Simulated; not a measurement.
# HfPbO3 (Pm-3m): notebook

Runs on HfPbO3. Level: PBEsol. Tasks: relaxation of cell and atoms.

Everything below comes from runs of the program. Logs are shortened: lines on timing, memory, paths and dates and some standing lists are left out, and cuts for length are marked.

## Step 1: The structure

The structure is cubic, space group Pm-3m (No. 221). The conventional cell has a = 4.155 Å, b = 4.155 Å, c = 4.155 Å, α = 90.00°, β = 90.00°, γ = 90.00°. Pb (site symmetry m-3m) has 12 O at 2.94 Å as nearest neighbours. Hf (site symmetry m-3m) has 6 O at 2.08 Å as nearest neighbours. O (site symmetry 4/mmm) has 2 Hf at 2.08 Å as nearest neighbours.

The cell comes from a database or a generator and needn't be the stable form of this composition.

## Step 2: Relaxation of cell and atoms, PBEsol

The input, input.yaml:

```yaml
crystal:
  lattice:
    - [4.155481, 0.0, 0.0]
    - [0.0, 4.155481, 0.0]
    - [0.0, 0.0, 4.155481]
  atoms:
    - { symbol: Pb, position: [0.0, 0.0, 0.0] }
    - { symbol: Hf, position: [0.5, 0.5, 0.5] }
    - { symbol: O, position: [0.5, 0.5, 0.0] }
    - { symbol: O, position: [0.5, 0.0, 0.5] }
    - { symbol: O, position: [0.0, 0.5, 0.5] }
hamiltonian:
  xc: pbesol
  pseudopotentials: { kind: paw }
kpoints:
  mp_grid: { grid: [7, 7, 7] }
scf:
  occupations: { method: fermi_dirac, width: 0.05 }
output:
  forces: true
  stress: true
  eigenvalues: true
relax:
  f_tol: 0.01
  max_steps: 40
  cell: { stress_tol: 0.05 }
```

Potentials or basis: built-in PAW.

Command:

```bash
> dft run input.yaml --threads 2 --pin off --max-ram 5632MiB --backend cpu --events-out ev --progress --plain --runs-dir out
```

The log of the run:

```text
Warning: RAYON_NUM_THREADS=2 ignored (pool sized by the plan → 2); use --threads N
Engine: dft, aarch64-unknown-linux-gnu
Pseudopotentials: kind: paw
Pseudopotential: Pb, paw, valence charge 14, recommended cutoff 420 eV (normal), Pb.paw
Pseudopotential: Hf, paw, valence charge 26, recommended cutoff 420 eV (normal), Hf.paw
Pseudopotential: O, paw, valence charge 6, recommended cutoff 420 eV (normal), O.paw
Functional definition: PBEsol
  exchange = pbesol_x
  correlation = pbesol_c
Crystal: 5 atoms, lattice volume = 71.757 Å³
Basis set: ecut = 420 eV, 1365 PW (Γ), exchange–correlation on 60×60×60 points (8 copies of the dense FFT grid, shifted against one another)
Bands: 35, of which v1, the nominal top of the filled ones, is band 29 counted from 1 (28 counted from 0)
Symmetry: 48 space group operations
Space group: Pm-3m (ITA 221), of the structure as read, at distance tolerance 4.2e-5 Å
k-points: 20 of 343
Non-local potential: Pb, projectors of the file, l = 0: 2, l = 1: 2, l = 2: 2, l = 3: 2
Non-local potential: Hf, projectors of the file, l = 0: 3, l = 1: 2, l = 2: 2, l = 3: 3
Non-local potential: O, projectors of the file, l = 0: 2, l = 1: 2, l = 2: 1
PAW form: soft (Blöchl's): semilocal exchange-correlation on the pseudo side does not see the compensation charge
PAW frozen core: Pb, regenerated for the run's functional, and the local potential with it (the file was generated under x = pbe(κ = 0.804, μ = 0.2195149727645171), c = pbe(β = 0.06672455060314922))
PAW frozen core: Hf, regenerated for the run's functional, and the local potential with it (the file was generated under x = pbe(κ = 0.804, μ = 0.2195149727645171), c = pbe(β = 0.06672455060314922))
PAW frozen core: O, regenerated for the run's functional, and the local potential with it (the file was generated under x = pbe(κ = 0.804, μ = 0.2195149727645171), c = pbe(β = 0.06672455060314922))
PAW one-centre angular grid: Pb, 590 points (default); XC on 64 Gauss nodes
PAW one-centre angular grid: Hf, 590 points (default); XC on 64 Gauss nodes
PAW one-centre angular grid: O, 110 points (default); XC on 64 Gauss nodes
Initial density: superposition of atomic densities (neutral atoms: chi_scale 0, normalization atom), corrected by the library's trained network
Initial wavefunctions: pseudopotential atomic-orbital guess
Functional: x = pbesol(κ = 0.804, μ = 0.12345679012345678), c = pbesol(β = 0.046)
SCF iter   1: F=—  HF=-29040.487230 eV  |F-HF|=—  |Δ(HF+E_count)|=         —  Δρ=1.76e-2  dr2=1.96e-1  ethr=1.77e-3  ⟨swp⟩=6.5  Hψ=2715  notcnv=0
preconditioner: auto → Resta (q_TF=auto, 2.633 Å⁻¹)  ε∞=5.0  [insulator: Δε(μ)=2.436 eV  Ē_g=16.321 eV  σ=0.050 eV  W_gap=1.00  n_scr=26 (ndim 8)  ℏωp=32.8 eV  f_vac=0.007  D(μ)=0.00/eV (n_scr^D=0)  ε∞_Penn≈5.0]
SCF iter   2: F=—  HF=-29040.446308 eV  |F-HF|=—  |Δ(HF+E_count)|=   4.09e-2  Δρ=5.72e-3  dr2=2.58e-2  ethr=3.38e-4  ⟨swp⟩=2.0  Hψ=984  notcnv=0  defer=31
SCF iter   3: F=—  HF=-29040.440651 eV  |F-HF|=—  |Δ(HF+E_count)|=   5.66e-3  Δρ=1.18e-3  dr2=7.58e-4  ethr=4.45e-5  ⟨swp⟩=2.0  Hψ=1190  notcnv=0  defer=31
SCF iter   4: F=—  HF=-29040.440486 eV  |F-HF|=—  |Δ(HF+E_count)|=   1.64e-4  Δρ=2.08e-4  dr2=1.67e-5  ethr=1.31e-6  ⟨swp⟩=2.0  Hψ=1203  notcnv=0  defer=31
SCF iter   5: F=—  HF=-29040.440517 eV  |F-HF|=—  |Δ(HF+E_count)|=   3.02e-5  Δρ=4.30e-5  dr2=1.62e-6  ethr=2.88e-8  ⟨swp⟩=2.0  Hψ=1257  notcnv=0  defer=31
SCF iter   6: F=—  HF=-29040.440513 eV  |F-HF|=—  |Δ(HF+E_count)|=   3.64e-6  Δρ=2.70e-5  dr2=4.89e-7  ethr=2.80e-9  ⟨swp⟩=2.0  Hψ=1245  notcnv=0  defer=31
SCF iter   7: F=-29040.440513 eV  HF=-29040.440513 eV  |F-HF|=1.12e-8  |Δ(HF+E_count)|=   1.29e-7  Δρ=4.61e-6  dr2=2.83e-8  ethr=1.72e-10  ⟨swp⟩=8.1  Hψ=3134  notcnv=0
SCF 1 converged in 7 iterations: F = -29040.440513 eV  dr2 = 2.83e-8
relax step   1: F+E_penalty+E_count = -29040.44051286 eV  Δ(F+E_penalty+E_count) = +0.000e0 eV  max|allowed force component| = 8.423e-28 eV/Å  Δτ_max = 0.0000 Å  P = -4.420 GPa  Ω = 71.757 Å³  (7 SCF iters, dr2 threshold 1.00e-7 eV, accepted)
Crystal: 5 atoms, lattice volume = 69.049 Å³
Basis set: ecut = 420 eV, 1357 PW (Γ), exchange–correlation on 60×60×60 points (8 copies of the dense FFT grid, shifted against one another)
[... 59 lines left out ...]
SCF iter   6: F=-29040.467316 eV  HF=-29040.467316 eV  |F-HF|=6.55e-11  |Δ(HF+E_count)|=   2.92e-9  Δρ=4.14e-7  dr2=1.72e-10  ethr=9.71e-12  ⟨swp⟩=2.0  Hψ=2265  notcnv=0
SCF 6 converged in 6 iterations: F = -29040.467316 eV  dr2 = 1.72e-10
relax step   6: F+E_penalty+E_count = -29040.46731602 eV  Δ(F+E_penalty+E_count) = -2.486e-4 eV  max|allowed force component| = 5.806e-29 eV/Å  Δτ_max = 0.0000 Å  P = -0.002 GPa  Ω = 69.876 Å³  energy of the carried Pulay correction = +2.195e-4 eV  (6 SCF iters, dr2 threshold 5.98e-8 eV, accepted)
iter 1 solved again at ethr=9.05e-8 eV; its pass at ethr=3.10e-3 eV (dr2=5.25e-5 eV) is discarded
SCF iter   1: F=—  HF=-29040.467077 eV  |F-HF|=—  |Δ(HF+E_count)|=         —  Δρ=1.04e-5  dr2=1.31e-8  ethr=9.05e-8  ⟨swp⟩=3.1  Hψ=4630  notcnv=0
eigensolver tolerance schedule: the retry pair's looser diagonalisation over-reported the residual by 4019.87 of it (diagonalisation noise at 0.13 of the residual, at the tolerance the schedule requests for it); recorded, not acted on — ethr = c·dr2/N_el stays at c = 1.0e-1
preconditioner: auto → Resta (q_TF=auto, 2.645 Å⁻¹)  ε∞=5.1  [insulator: Δε(μ)=2.711 eV  Ē_g=16.438 eV  σ=0.050 eV  W_gap=1.00  n_scr=26 (ndim 8)  ℏωp=33.2 eV  f_vac=0.004  D(μ)=0.00/eV (n_scr^D=0)  ε∞_Penn≈5.1]
SCF iter   2: F=—  HF=-29040.467103 eV  |F-HF|=—  |Δ(HF+E_count)|=   2.65e-5  Δρ=3.88e-6  dr2=2.05e-9  ethr=2.25e-11  ⟨swp⟩=3.0  Hψ=1836  notcnv=0
SCF iter   3: F=—  HF=-29040.467103 eV  |F-HF|=—  |Δ(HF+E_count)|=  1.27e-10  Δρ=2.19e-6  dr2=8.12e-10  ethr=3.54e-12  ⟨swp⟩=2.0  Hψ=1090  notcnv=0
SCF iter   4: F=—  HF=-29040.467103 eV  |F-HF|=—  |Δ(HF+E_count)|=  3.49e-10  Δρ=1.02e-6  dr2=1.97e-10  ethr=1.40e-12  ⟨swp⟩=2.1  Hψ=945  notcnv=0
iter 5 did not close the SCF: its close was put off for the readings that it lacked (scf_convergence_deferred on its scf_iter line)
SCF iter   5: F=-29040.467103 eV  HF=-29040.467103 eV  |F-HF|=3.64e-12  |Δ(HF+E_count)|=  5.82e-11  Δρ=1.28e-7  dr2=6.04e-12  ethr=1.00e-12  ⟨swp⟩=1.1  Hψ=717  notcnv=0
SCF iter   6: F=-29040.467103 eV  HF=-29040.467103 eV  |F-HF|=0.00e0  |Δ(HF+E_count)|=    0.00e0  Δρ=4.13e-8  dr2=6.71e-13  ethr=1.00e-12  ⟨swp⟩=3.2  Hψ=2187  notcnv=0
SCF 7 converged in 6 iterations: F = -29040.467103 eV  dr2 = 6.71e-13
relax step   7: F+E_penalty+E_count = -29040.46710320 eV  Δ(F+E_penalty+E_count) = +2.128e-4 eV  max|allowed force component| = 8.961e-29 eV/Å  Δτ_max = 0.0000 Å  P = -0.005 GPa  Ω = 69.876 Å³  stress off target by 4.96e-3 GPa  SCF on the basis re-selected at this cell (its energy is not comparable with the rows above)  (6 SCF iters)
basis re-selected at this cell: Δ(F+E_penalty+E_count) = +2.128e-4 eV, ΔP = -0.003 GPa vs the last step (what re-selecting the basis moved, of the pressure what is left beyond the Pulay correction that the steps carried, after the strain that the cell walked since its last selection, with what the two solves' SCF thresholds leave and, on support functions, any second-order correction that the steps lacked; it is no measure of the basis error at this ecutwfc). This SCF's stress stands 4.96e-3 GPa from its target on what of the cell is left free (relax.cell.stress_tol is 5.00e-2 GPa) and its largest allowed force component is 8.96e-29 eV/Å (relax.f_tol is 1.00e-2 eV/Å): within both
SCF converged after 6 iterations
Free energy (F): -29040.467103 eV
Harris-Foulkes:  -29040.467103 eV  (|F-HF|=0.00e0)
Internal energy: -29040.467103 eV  (E = F + TS)
E sigma→0 (E₀):  -29040.467103 eV
Fermi energy:    12.810678 eV
--- Per-component energies (eV) ---
  E_band       = -58.736415
  E_kinetic    = 1231.212644
  E_local      = -8166.053206  (includes V_loc(G=0)·N_el)
  E_nonlocal   = -739.250816
  E_hartree    = 3656.074293
  E_xc         = -736.092221
  E_vxc        = -679.938968  (∫ρ·V_xc dr)
  E_paw        = -17516.722501  (= ΣΔE_a)
  E_vpaw       = 983.137906  (= ΣTr[D̂ρ^β])
  E_aug_tail   = 0.007467  (compensation charges beyond the density's cutoff)
  E_ewald      = -6771.061836
  E_core_change = 1.419072  (= ΣΔE_core)
  E_smearing   = -0.000000  (= −TS)
  E_closure    = -0.000000  (closes the sum)
  Σ components = -29040.467103   (vs F -29040.467103, Δ=0.00e0)
--- Forces (eV/Å), atoms counted from 1 ---
  atom   1  Pb    -0.00000000     0.00000000    -0.00000000
  atom   2  Hf     0.00000000    -0.00000000     0.00000000
  atom   3  O      0.00000000     0.00000000     0.00000000
  atom   4  O      0.00000000     0.00000000     0.00000000
  atom   5  O      0.00000000    -0.00000000    -0.00000000
  max |Σ_I F_I| component: 1.41e-28 eV/Å
--- Stress (GPa, compression-positive) ---
       -0.004959       0.000000      -0.000000
        0.000000      -0.004959      -0.000000
       -0.000000      -0.000000      -0.004959
  P = ⅓ Tr σ = -0.0050 GPa (-0.050 kbar)
--- Band table (eV; the first three rows and the last of 20) ---
  k-point 0: bands = ["-48.1559", "-17.0122", "-17.0122", "-17.0122", "-5.6157", "-4.8920", "-4.8920", "-4.0901", "-4.0901", "-4.0901", "-3.9432", "-3.9432", "1.9784", "1.9784", "1.9784", "2.0224", "2.0224", "2.0224", "2.0276", "5.3406", "8.7255", "8.7255", "8.7255", "10.4810", "10.4810", "10.4810", "11.1306", "11.1306", "11.1306", "15.6952", "15.6952", "15.6952", "18.1013", "18.1013", "18.1013"]
  k-point 1: bands = ["-48.1558", "-17.0424", "-17.0113", "-17.0113", "-5.5224", "-4.8627", "-4.8042", "-4.0945", "-4.0945", "-4.0897", "-3.9747", "-3.9269", "1.9796", "1.9796", "1.9897", "2.0222", "2.0244", "2.0244", "2.0276", "5.1414", "8.7606", "8.7606", "8.8482", "10.3304", "10.3304", "10.4323", "10.6468", "11.0832", "11.0832", "15.7053", "16.0933", "16.0933", "17.0214", "18.0250", "18.0250"]
  k-point 2: bands = ["-48.1555", "-17.1090", "-17.0092", "-17.0092", "-5.3517", "-4.7880", "-4.5699", "-4.1043", "-4.1043", "-4.0888", "-4.0545", "-3.8667", "1.9821", "1.9821", "2.0215", "2.0217", "2.0275", "2.0293", "2.0293", "4.7788", "8.2956", "8.8311", "8.8311", "10.0038", "10.0038", "10.3270", "10.6257", "11.0625", "11.0625", "15.3840", "15.7281", "16.7122", "16.7122", "18.1331", "18.1331"]
  k-point 19: bands = ["-48.1541", "-17.1497", "-17.1496", "-17.1496", "-4.5189", "-4.4924", "-4.4924", "-4.0613", "-4.0613", "-3.5676", "-3.5455", "-3.5455", "2.0203", "2.0417", "2.0417", "2.0420", "2.1086", "2.1125", "2.1125", "5.1844", "6.9016", "6.9016", "7.1450", "7.4872", "7.6791", "7.6791", "11.3646", "11.3646", "11.3904", "16.7611", "17.2214", "17.2214", "19.3725", "19.4163", "19.4163"]
--- Relaxed structure (5 steps of the walk, 5 accepted, 2 SCFs on fresh bases) ---
  F+E_penalty+E_count = -29040.46710320 eV   max|allowed force component| = 8.961e-29 eV/Å   (the final SCF, on the basis selected at the relaxed cell)
  cell:  # Å, volume = 69.8762 Å³
    - [4.118853327498245, -1.925929944387236e-34, 5.135813185032629e-34]
    - [6.419766481290789e-35, 4.118853327498245, -1.2839532962581572e-34]
    - [5.135813185032629e-34, -1.2839532962581572e-34, 4.118853327498245]
  atoms:
    - { symbol: Pb, position: [5.808791321538674e-34, -8.157026111107697e-34, -9.887304377094475e-35] }
    - { symbol: Hf, position: [0.49999999999999994, 0.49999999999999994, 0.49999999999999994] }
    - { symbol: O, position: [0.49999999999999994, 0.49999999999999994, 5.56160871211637e-35] }
    - { symbol: O, position: [0.49999999999999994, 8.52780002524948e-34, 0.49999999999999994] }
    - { symbol: O, position: [-8.713186982318071e-34, 0.49999999999999994, 0.49999999999999994] }
```

Run time: 12 s. Hardware: 2 threads of Arm Neoverse V2, shared host; peak memory 0.4 GiB.

Results:

| Property | Result |
| --- | --- |
| Free energy | -29040.4671 eV |
| Relaxed volume | 13.98 Å³/atom |
| Relaxed cell | a = 4.119 Å, b = 4.119 Å, c = 4.119 Å, α = 90.00°, β = 90.00°, γ = 90.00° |
| Space group after relaxing (to 0.05 Å) | Pm-3m (No. 221) |
| Energy gained by relaxing | 5.3 meV/atom |
| Ionic steps | 7 |
| Pressure after relaxing | 0.0 GPa |
| Band gap on the k mesh | 2.71 eV, indirect (least direct gap 2.77 eV) |

Step by step:
```
step  energy change (eV)  largest force (eV/Å)  volume (Å³)
   1              0.0000                0.0000        71.76
   2             -0.0293                0.0000        69.05
   3             -0.0323                0.0000        69.97
   4             -0.0324                0.0000        69.94
   5             -0.0266                0.0000        69.94
   6             -0.0268                0.0000        69.88
   7             -0.0266                0.0000        69.88
```

Final structure:
```
Pb Hf O
1.0
     4.11885    0.00000    0.00000
     0.00000    4.11885    0.00000
     0.00000    0.00000    4.11885
Pb Hf O
1 1 3
Direct
  0.00000 0.00000 0.00000
  0.50000 0.50000 0.50000
  0.50000 0.50000 0.00000
  0.50000 0.00000 0.50000
  0.00000 0.50000 0.50000
```

Caveat: odd divisions of the mesh miss points on the zone boundary, where band edges often lie, so the gap on the mesh can be too wide; the plane-wave basis is chosen anew once the cell has moved, so the energies of steps on either side of that aren't comparable; the pressure holds a Pulay correction of +0.6 GPa for the finite cutoff; spin-orbit coupling is left out, which as a rule narrows the gap of such compounds by several tenths of an eV; the PAW data sets come from PBE, with cores solved anew for the run's functional, which leaves a small shift of forces and pressure.

## Step 3: Relaxation of cell and atoms, PBEsol, target pressure 2 GPa, at which the enthalpy is minimised

input.yaml, as its differences from that of step 2:

```diff
@@ -25,2 +25,2 @@
   max_steps: 40
-  cell: { stress_tol: 0.05 }
+  cell: { stress_tol: 0.05, p_target: 2.0 }
```

Potentials or basis: built-in PAW.

Command:

```bash
> dft run input.yaml --threads 2 --pin off --max-ram 5632MiB --backend cpu --events-out ev --progress --plain --runs-dir out
```

The log of the run:

```text
Warning: RAYON_NUM_THREADS=2 ignored (pool sized by the plan → 2); use --threads N
Engine: dft, aarch64-unknown-linux-gnu
Pseudopotentials: kind: paw
Pseudopotential: Pb, paw, valence charge 14, recommended cutoff 420 eV (normal), Pb.paw
Pseudopotential: Hf, paw, valence charge 26, recommended cutoff 420 eV (normal), Hf.paw
Pseudopotential: O, paw, valence charge 6, recommended cutoff 420 eV (normal), O.paw
Functional definition: PBEsol
  exchange = pbesol_x
  correlation = pbesol_c
Crystal: 5 atoms, lattice volume = 71.757 Å³
Basis set: ecut = 420 eV, 1365 PW (Γ), exchange–correlation on 60×60×60 points (8 copies of the dense FFT grid, shifted against one another)
Bands: 35, of which v1, the nominal top of the filled ones, is band 29 counted from 1 (28 counted from 0)
Symmetry: 48 space group operations
Space group: Pm-3m (ITA 221), of the structure as read, at distance tolerance 4.2e-5 Å
[... 129 lines left out ...]
  atom   4  O      0.00000000    -0.00000000     0.00000000
  atom   5  O     -0.00000000     0.00000000    -0.00000000
  max |Σ_I F_I| component: 3.42e-30 eV/Å
--- Stress (GPa, compression-positive) ---
        1.994271      -0.000000      -0.000000
       -0.000000       1.994271      -0.000000
       -0.000000      -0.000000       1.994271
  P = ⅓ Tr σ = 1.9943 GPa (19.943 kbar)
--- Band table (eV; the first three rows and the last of 20) ---
  k-point 0: bands = ["-47.9115", "-16.7856", "-16.7856", "-16.7856", "-5.4858", "-4.7439", "-4.7439", "-3.8845", "-3.8845", "-3.8845", "-3.7417", "-3.7417", "2.2270", "2.2270", "2.2270", "2.2736", "2.2736", "2.2736", "2.2803", "5.5477", "8.8811", "8.8811", "8.8811", "10.6397", "10.6397", "10.6397", "11.3270", "11.3270", "11.3270", "15.9000", "15.9000", "15.9000", "18.3625", "18.3625", "18.3625"]
  k-point 1: bands = ["-47.9114", "-16.8175", "-16.7846", "-16.7846", "-5.3900", "-4.7146", "-4.6514", "-3.8891", "-3.8891", "-3.8841", "-3.7734", "-3.7255", "2.2283", "2.2283", "2.2382", "2.2734", "2.2758", "2.2758", "2.2803", "5.3385", "8.9149", "8.9149", "9.0180", "10.4886", "10.4886", "10.5910", "10.8303", "11.2790", "11.2790", "15.9099", "16.3056", "16.3056", "17.2685", "18.2836", "18.2836"]
  k-point 2: bands = ["-47.9111", "-16.8879", "-16.7824", "-16.7824", "-5.2157", "-4.6404", "-4.4027", "-3.8994", "-3.8994", "-3.8831", "-3.8532", "-3.6664", "2.2310", "2.2310", "2.2699", "2.2729", "2.2803", "2.2810", "2.2810", "4.9618", "8.4649", "8.9794", "8.9794", "10.1672", "10.1672", "10.4854", "10.8084", "11.2559", "11.2559", "15.6137", "15.9323", "16.9407", "16.9407", "18.3872", "18.3872"]
  k-point 19: bands = ["-47.9096", "-16.9308", "-16.9306", "-16.9306", "-4.3378", "-4.3099", "-4.3099", "-3.8543", "-3.8543", "-3.3648", "-3.3433", "-3.3433", "2.2725", "2.2941", "2.2941", "2.2945", "2.3621", "2.3663", "2.3663", "5.3602", "7.0159", "7.0159", "7.3083", "7.6327", "7.8206", "7.8206", "11.5370", "11.5370", "11.5624", "16.9992", "17.4661", "17.4661", "19.6419", "19.6858", "19.6858"]
--- Relaxed structure (5 steps of the walk, 5 accepted, 2 SCFs on fresh bases) ---
  F+E_penalty+E_count = -29040.46200179 eV   max|allowed force component| = 8.783e-30 eV/Å   (the final SCF, on the basis selected at the relaxed cell)
  cell:  # Å, volume = 69.1061 Å³
    - [4.103666225484645, -1.4685215825952672e-33, 4.0123540508067405e-36]
    - [-1.4685215825952672e-33, 4.103666225484645, 0.0]
    - [-2.527783052008247e-34, 0.0, 4.103666225484645]
  atoms:
    - { symbol: Pb, position: [8.898573939392822e-34, 7.415478282853331e-35, 2.5954173989917412e-34] }
    - { symbol: Hf, position: [0.5, 0.5, 0.5] }
    - { symbol: O, position: [0.5, 0.5, 1.3595043518508197e-34] }
    - { symbol: O, position: [0.5, -4.943652188560983e-35, 0.5] }
    - { symbol: O, position: [-5.932382626257806e-34, 0.5, 0.5] }
```

Run time: 13 s. Hardware: 2 threads of Arm Neoverse V2, shared host; peak memory 0.4 GiB.

Results:

```
Free energy                                            : -29040.4620 eV
Relaxed volume                                         : 13.82 Å³/atom
Relaxed cell                                           : a = 4.104 Å, b = 4.104 Å, c = 4.104 Å, α = 90.00°, β = 90.00°, γ = 90.00°
Space group after relaxing (to 0.05 Å)                 : Pm-3m (No. 221)
Energy change on relaxing (the enthalpy is what falls) : -4.3 meV/atom
Ionic steps                                            : 7
Pressure after relaxing                                : 2.0 GPa
Band gap on the k mesh                                 : 2.75 eV, indirect (least direct gap 2.78 eV)
```

The path:
```tsv
step	energy change (eV)	largest force (eV/Å)	volume (Å³)
1	0.0000	0.0000	71.76
2	-0.0033	0.0000	67.85
3	-0.0312	0.0000	69.26
4	-0.0306	0.0000	69.19
5	-0.0223	0.0000	69.19
6	-0.0217	0.0000	69.11
7	-0.0215	0.0000	69.11
```

Final structure:
```xyz
5
Lattice="4.1037 0.0000 0.0000 0.0000 4.1037 0.0000 0.0000 0.0000 4.1037" Properties=species:S:1:pos:R:3 pbc="T T T"
Pb    0.0000    0.0000    0.0000
Hf    2.0518    2.0518    2.0518
O     2.0518    2.0518    0.0000
O     2.0518    0.0000    2.0518
O     0.0000    2.0518    2.0518
```

Caveat: odd divisions of the mesh miss points on the zone boundary, where band edges often lie, so the gap on the mesh can be too wide; the plane-wave basis is chosen anew once the cell has moved, so the energies of steps on either side of that aren't comparable; the pressure holds a Pulay correction of +0.6 GPa for the finite cutoff; spin-orbit coupling is left out, which as a rule narrows the gap of such compounds by several tenths of an eV; the PAW data sets come from PBE, with cores solved anew for the run's functional, which leaves a small shift of forces and pressure. A k mesh can miss the band edges.

[end of part 1 of 2]
